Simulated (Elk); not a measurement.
# Ti in Elk: settings compared

The runs below take Ti through single point, electrostatic potential, with PBE, RPBE.

Program: Elk 11.2.3 (patched build). These are calculated values, not measurements. Logs are shortened: lines on timing, memory, paths and dates and some standing lists are left out, and cuts for length are marked.

## 1. The cell of the first run

The cell holds a slab with vacuum, 6 atoms: a = 2.950 Å, b = 2.950 Å, c = 26.715 Å, α = 90.00°, β = 90.00°, γ = 120.00°.

## 2. Single point, PBE (the (0 0 1) slab of Ti, cut from the database cell, not relaxed)

The input, elk.in:

```
tasks
  0
  33
  43
  53

xctype
  20

rgkmax
  8.0

gmaxvr
  14.0

lmaxapw
  9

lmaxo
  8

nrmtscf
  1.5

nempty
  8

epspot
  1e-06

epsengy
  1e-05

maxscl
  120

stype
  3

swidth
  0.001837466

tforce
  .true.

plot3d
  0 0 0
  1 0 0
  0 1 0
  0 0 1
  11 11 96

tshift
  .false.

sppath
  './'

avec
  5.57468802436 0.00000000000 0.00000000000
  -2.78734401221 4.82782144729 0.00000000000
  0.00000000000 0.00000000000 50.48403341938

atoms
  1
  'Ti.in'
  6
  0.6666666667 0.3333333334 0.2807411567   0.000 0.000 0.000
  0.3333333333 0.6666666666 0.3684446940   0.000 0.000 0.000
  0.6666666667 0.3333333334 0.4561482313   0.000 0.000 0.000
  0.3333333333 0.6666666666 0.5438517687   0.000 0.000 0.000
  0.6666666667 0.3333333334 0.6315553060   0.000 0.000 0.000
  0.3333333333 0.6666666666 0.7192588433   0.000 0.000 0.000

ngridk
  7 7 1
```

The input, Ti.in:

```
 'Ti'                                       : spsymb
 'titanium'                                 : spname
  -22.0000                                  : spzn
   87256.20317                              : spmass
  0.426401E-06    2.4000    49.1981    500    : rminsp, rmt, rmaxsp, nrmt
   9                                        : nstsp
   1   0   1   2.00000  T                   : nsp, lsp, ksp, occsp, spcore
   2   0   1   2.00000  T
   2   1   1   2.00000  T
   2   1   2   4.00000  T
   3   0   1   2.00000  F
   3   1   1   2.00000  F
   3   1   2   4.00000  F
   3   2   2   2.00000  F
   4   0   1   2.00000  F
   1                                        : apword
    0.1500   0  F                           : apwe0, apwdm, apwve
   0                                        : nlx
   5                                        : nlorb
   0   2                                    : lorbl, lorbord
    0.1500   0  F                           : lorbe0, lorbdm, lorbve
    0.1500   1  F
   1   2                                    : lorbl, lorbord
    0.1500   0  F                           : lorbe0, lorbdm, lorbve
    0.1500   1  F
   2   2                                    : lorbl, lorbord
    0.1500   0  F                           : lorbe0, lorbdm, lorbve
    0.1500   1  F
   0   2                                    : lorbl, lorbord
    0.1500   0  F                           : lorbe0, lorbdm, lorbve
   -2.2872   0  T
   1   2                                    : lorbl, lorbord
    0.1500   0  F                           : lorbe0, lorbdm, lorbve
   -1.4164   0  T
```

Potentials or basis: APW+lo.

Started as:

```
OMP_NUM_THREADS=8 elk
```

INFO.OUT:

```text
┌─────────────────────────┐
│ Elk code version 11.2.3 │
└─────────────────────────┘

All units are atomic (Hartree, Bohr, etc.)

┌─────────────────────────────────────────────────┐
│ Ground-state run starting from atomic densities │
└─────────────────────────────────────────────────┘

Lattice vectors :
   5.574688024       0.000000000       0.000000000
  -2.787344012       4.827821447       0.000000000
   0.000000000       0.000000000       50.48403342

Reciprocal lattice vectors :
   1.127091826      0.6507267694      -0.000000000
   0.000000000       1.301453539       0.000000000
   0.000000000      -0.000000000      0.1244588612

Unit cell volume      :    1358.707001
Brillouin zone volume :   0.1825634321

Muffin-tin inner radius fraction :   0.1000000000E-01

Nuclei treated as point charges

Species : 1 (Ti)
 parameters loaded from : Ti.in
 name : titanium
 nuclear charge    :   -22.00000000
 electronic charge :    22.00000000
 atomic mass :    87256.20317
 muffin-tin radius :    2.400000000
 number of radial points in muffin-tin :    749
 inner part over the whole radius :   0.9996288053E-02
 number on inner part of muffin-tin    :    533
 approximate nuclear radius :   0.6805665174E-04
 number of mesh points to nuclear radius :    258
 atomic positions (lattice), magnetic fields (Cartesian) :
  1 :  -0.33333333  0.33333333  0.28074116    0.00000000  0.00000000  0.00000000
  2 :   0.33333333 -0.33333333  0.36844469    0.00000000  0.00000000  0.00000000
  3 :  -0.33333333  0.33333333  0.45614823    0.00000000  0.00000000  0.00000000
  4 :   0.33333333 -0.33333333 -0.45614823    0.00000000  0.00000000  0.00000000
  5 :  -0.33333333  0.33333333 -0.36844469    0.00000000  0.00000000  0.00000000
  6 :   0.33333333 -0.33333333 -0.28074116    0.00000000  0.00000000  0.00000000

Total number of atoms per unit cell :    6
Total muffin-tin volume :    347.4350147
 ratio of muffin-tin to unit cell volume :   0.2557100349

Spin treatment :
 spin-unpolarised

Number of Bravais lattice symmetries :   24
Number of crystal symmetries         :   12
Crystal has inversion symmetry
Real symmetric eigensolver will be used

k-point grid :      7     7     1
k-point offset :    0.000000000       0.000000000       0.000000000
k-point set is reduced with full crystal symmetry group
Total number of k-points :        8

Muffin-tin radius times maximum |G+k| :    8.000000000
 using average radius
Maximum |G+k| for APW functions       :    3.333333333
Maximum (1/2)|G+k|²                   :    5.555555556
Maximum |G| for potential and density :    14.00000000
Constant for pseudocharge density :    8
 order of it for each species :   15
 order of it for pair densities of each species (exact exchange by exxq0 0: 17) :   13
Radial integration step length :    1

G-vector grid sizes :     25    25   225
Number of G-vectors :    63081

Maximum angular momentum used for
 APW functions            :    9
 outer part of muffin-tin :    8
 inner part of muffin-tin :    2

Total nuclear charge    :   -132.0000000
Total core charge       :    60.00000000
Total valence charge    :    72.00000000
Total excess charge     :    0.000000000
Total electronic charge :    132.0000000

Effective Wigner radius, rₛ :    1.349442625

Number of empty states         :     48
Total number of valence states :     85
Total number of core states    :     60

Third-order local-orbitals added for an l without core states : T
Total number of local-orbitals :    108

Exchange-correlation functional :     20     0     0
 Perdew-Burke-Ernzerhof, Phys. Rev. Lett. 77, 3865 (1996)
 gradient requirement :    1
 generalised gradient approximation (GGA)
[... 18 lines left out ...]

Energies :
 Fermi                       :    -0.25895534785030E-01
 sum of occupied eigenvalues :     -3029.9163478708
 electron kinetic            :      5144.9271218253
 core electron kinetic       :      4759.7543677223
 Coulomb                     :     -10031.706944939
 Coulomb potential           :     -7671.6938430055
 nuclear-nuclear             :      3108.5248608167
 electron-nuclear            :     -18623.076014371
 Madelung                    :     -6195.8600234360
 xc potential                :     -503.14962669071
 exchange                    :     -246.83015165774
 correlation                 :     -5.7498194091405
 electron entropic           :    -0.30016907516102E-02
 total energy                :     -5139.3627958711

Density of states at Fermi energy :    260.4729854
 (states/Hartree/unit cell)

Estimated indirect band gap :   0.4241246521E-02
 from k-point 6 to k-point 7
Estimated direct band gap   :   0.4926701732E-02
 at k-point 2

Charges :
 core                        :    60.00000000
 valence                     :    72.00000000
 interstitial                :    10.52793212
 muffin-tins (core leakage)
  species : 1 (Ti)
   atom 1                    :    19.39445225     ( -0.7573461502E-06)
   atom 2                    :    20.64067951     ( -0.7573394747E-06)
   atom 3                    :    20.70090218     ( -0.7573395813E-06)
   atom 4                    :    20.70090218     ( -0.7573395813E-06)
   atom 5                    :    20.64067951     ( -0.7573394747E-06)
   atom 6                    :    19.39445225     ( -0.7573461502E-06)
 total in muffin-tins        :    121.4720679
 total calculated charge     :    131.9997940
 total charge                :    132.0000000
 error                       :   0.2059602154E-03

┌─────────────────┐
│ Loop number : 2 │
└─────────────────┘

Energies :
 Fermi                       :    -0.10303328390170E-01
 sum of occupied eigenvalues :     -3028.1984552973
 electron kinetic            :      5153.1643244101
 core electron kinetic       :      4759.2860356810
 Coulomb                     :     -10035.368933771
 Coulomb potential           :     -7769.5033681021
 nuclear-nuclear             :      3108.5248608167
 electron-nuclear            :     -18532.585539694
 Madelung                    :     -6150.6172497195
 xc potential                :     -411.85941160538
 exchange                    :     -246.76431877429
 correlation                 :     -5.7414048767173
 electron entropic           :    -0.42407287148993E-02
 total energy                :     -5134.7145737402

Density of states at Fermi energy :    405.8876878
 (states/Hartree/unit cell)

Estimated indirect band gap :   0.5225826954E-03
 from k-point 7 to k-point 6
Estimated direct band gap   :   0.1826219339E-02
 at k-point 6

Charges :
 core                        :    60.00000000
 valence                     :    72.00000000
 interstitial                :    10.58255125
 muffin-tins (core leakage)
  species : 1 (Ti)
   atom 1                    :    19.87224540     ( -0.7573473706E-06)
   atom 2                    :    20.57240143     ( -0.7573396932E-06)
   atom 3                    :    20.26407754     ( -0.7573396950E-06)
   atom 4                    :    20.26407754     ( -0.7573396950E-06)
   atom 5                    :    20.57240143     ( -0.7573396932E-06)
   atom 6                    :    19.87224540     ( -0.7573473706E-06)
 total in muffin-tins        :    121.4174488
 total calculated charge     :    131.9997867
 total charge                :    132.0000000
 error                       :   0.2133449538E-03

RMS change in Kohn-Sham potential (target) :   0.7007336760     (  0.1000000000E-05)
Absolute change in total energy (target)   :    4.648222131     (  0.1000000000E-04)

[... 33 loops left out; their totals and residuals stand in TOTENERGY.OUT and RMSDVS.OUT ...]

┌──────────────────┐
│ Loop number : 36 │
└──────────────────┘

Energies :
 Fermi                       :     0.79073799868127E-01
 sum of occupied eigenvalues :     -3018.2143443488
 electron kinetic            :      5171.3816278923
 core electron kinetic       :      4759.4623967855
 Coulomb                     :     -10041.231984615
 Coulomb potential           :     -7861.8303745494
 nuclear-nuclear             :      3108.5248608167
 electron-nuclear            :     -18452.069815435
 Madelung                    :     -6110.3167973407
 xc potential                :     -327.76559769162
 exchange                    :     -247.26035808772
 correlation                 :     -5.7196819997331
 electron entropic           :    -0.32199129905100E-02
 total energy                :     -5122.8336167236

Density of states at Fermi energy :    283.5286357
 (states/Hartree/unit cell)

Estimated indirect band gap :   0.1818633380E-02
 from k-point 2 to k-point 8
Estimated direct band gap   :   0.4633122858E-02
 at k-point 2

Charges :
 core                        :    60.00000000
 valence                     :    72.00000000
 interstitial                :    10.14708611
 muffin-tins (core leakage)
  species : 1 (Ti)
   atom 1                    :    20.26221172     ( -0.7573572578E-06)
   atom 2                    :    20.32834167     ( -0.7573567675E-06)
   atom 3                    :    20.33590356     ( -0.7573566183E-06)
   atom 4                    :    20.33590356     ( -0.7573566183E-06)
   atom 5                    :    20.32834167     ( -0.7573567675E-06)
   atom 6                    :    20.26221172     ( -0.7573572578E-06)
 total in muffin-tins        :    121.8529139
 total calculated charge     :    131.9997942
 total charge                :    132.0000000
 error                       :   0.2058298250E-03

RMS change in Kohn-Sham potential (target) :   0.1679326017E-06 (  0.1000000000E-05)
Absolute change in total energy (target)   :   0.8042958143E-05 (  0.1000000000E-04)

Convergence targets achieved

┌──────────────────┐
│ Loop number : 37 │
└──────────────────┘

Energies :
 Fermi                       :     0.79073780586610E-01
 sum of occupied eigenvalues :     -3018.2143471574
 electron kinetic            :      5171.3816259972
 core electron kinetic       :      4759.4623951958
 Coulomb                     :     -10041.231985395
 Coulomb potential           :     -7861.8303800059
 nuclear-nuclear             :      3108.5248608167
 electron-nuclear            :     -18452.069811558
 Madelung                    :     -6110.3167953922
 xc potential                :     -327.76559314870
 exchange                    :     -247.26035820182
 correlation                 :     -5.7196820019275
 electron entropic           :    -0.32199130846839E-02
 total energy                :     -5122.8336195148

Density of states at Fermi energy :    283.5286490
 (states/Hartree/unit cell)

Estimated indirect band gap :   0.1818631612E-02
 from k-point 2 to k-point 8
Estimated direct band gap   :   0.4633121502E-02
 at k-point 2

Charges :
 core                        :    60.00000000
 valence                     :    72.00000000
 interstitial                :    10.14708596
 muffin-tins (core leakage)
  species : 1 (Ti)
   atom 1                    :    20.26221190     ( -0.7573576095E-06)
   atom 2                    :    20.32834160     ( -0.7573560410E-06)
   atom 3                    :    20.33590352     ( -0.7573555063E-06)
   atom 4                    :    20.33590352     ( -0.7573555063E-06)
   atom 5                    :    20.32834160     ( -0.7573560410E-06)
   atom 6                    :    20.26221190     ( -0.7573576095E-06)
 total in muffin-tins        :    121.8529140
 total calculated charge     :    131.9997942
 total charge                :    132.0000000
 error                       :   0.2058298367E-03

┌──────────────────────────────┐
│ Self-consistent loop stopped │
└──────────────────────────────┘

Wrote STATE.OUT

Warning : forces can be off the total's slope at a low rgkmax or by a GGA

Forces :
 species :    1 (Ti)
  atom :    1
   Hellmann-Feynman          :     0.00000000    0.00000000   -0.04686122
   IBS                       :    -0.00000000   -0.00000000    0.05807995
   total force               :     0.00000000   -0.00000000    0.01121873
   total magnitude           :     0.01121873
  atom :    2
   Hellmann-Feynman          :     0.00000000    0.00000000   -0.02354381
   IBS                       :    -0.00000000   -0.00000000    0.01148388
   total force               :    -0.00000000    0.00000000   -0.01205993
   total magnitude           :     0.01205993
  atom :    3
   Hellmann-Feynman          :     0.00000000   -0.00000000    0.02779655
   IBS                       :    -0.00000000    0.00000000   -0.02673082
   total force               :    -0.00000000   -0.00000000    0.00106573
   total magnitude           :     0.00106573
  atom :    4
   Hellmann-Feynman          :     0.00000000   -0.00000000   -0.02779655
   IBS                       :     0.00000000    0.00000000    0.02673082
   total force               :     0.00000000    0.00000000   -0.00106573
   total magnitude           :     0.00106573
  atom :    5
   Hellmann-Feynman          :     0.00000000   -0.00000000    0.02354381
   IBS                       :    -0.00000000    0.00000000   -0.01148388
   total force               :    -0.00000000   -0.00000000    0.01205993
   total magnitude           :     0.01205993
  atom :    6
   Hellmann-Feynman          :    -0.00000000    0.00000000    0.04686122
   IBS                       :     0.00000000   -0.00000000   -0.05807995
   total force               :    -0.00000000   -0.00000000   -0.01121873
   total magnitude           :     0.01121873
```

It took 52 s on 8 threads of Arm Neoverse V2, shared host; peak memory 0.72 GiB.

Results:

```
Free energy                          : -139399.4043 eV
Largest force                        : 0.620 eV/Å
Band gap on the k mesh               : none (metal or under the smearing width)
Work function                        : 4.48 eV
Density of states at the Fermi level : 10.42 states/eV per cell
```

Forces in eV/Å, atoms in the order of the input:
```
Ti   0.000  0.000  0.577
Ti   0.000  0.000 -0.620
Ti   0.000  0.000  0.055
Ti   0.000  0.000 -0.055
Ti   0.000  0.000  0.620
Ti   0.000  0.000 -0.577
```

Levels at points of the mesh, in eV from the Fermi level:
```
           k point  band 34  band 35  band 36  band 37  band 38  band 39
(0.00, 0.00, 0.00)     0.29     0.56     0.60     0.67     0.67     0.68
```

Caveat: levels beside a vacuum are less certain in this program; with lmaxo under 10 this program's forces and energies of distorted or low-symmetry cells aren't converged; forces at this basis size can be off by some per cent.

(Continued in part 2 of 2.)
